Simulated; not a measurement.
Crystal: Cu3Pt.

```
Pt Cu
1.0
     3.71000    0.00000    0.00000
     0.00000    3.71000    0.00000
     0.00000    0.00000    3.71000
Pt Cu
1 3
Direct
  0.00000 0.00000 0.00000
  0.50000 0.50000 0.00000
  0.50000 0.00000 0.50000
  0.00000 0.50000 0.50000
```

Base run:

| Item | Value |
| --- | --- |
| Program | unnamed code |
| Functional | LDA |
| Potentials or basis | all-electron LAPW, scalar-relativistic |
| Cutoff | 271 eV |
| Density cutoff | 1084 eV |
| Basis error allowed | 0.002 eV/atom |
| k mesh | 7 × 7 × 7 |
| Occupations | fermi-dirac, width 0.05 eV |
| Spin | no spin polarisation |

Its results: pressure -12.0 GPa.

Task: The run is repeated on the same cell with these changes: functional from LDA to r2SCAN. What comes out?

Result: Pressure -3.6 GPa.

Not every run made on this cell is shown here.

Wall-clock times with 4 atoms in the input: LDA band structure, 19 s; r2SCAN band structure, 22 s. They ran on 2 threads of Arm Neoverse V2. This isn't a like-for-like benchmark. The hosts were shared, so the times are rough. The program was a development build.
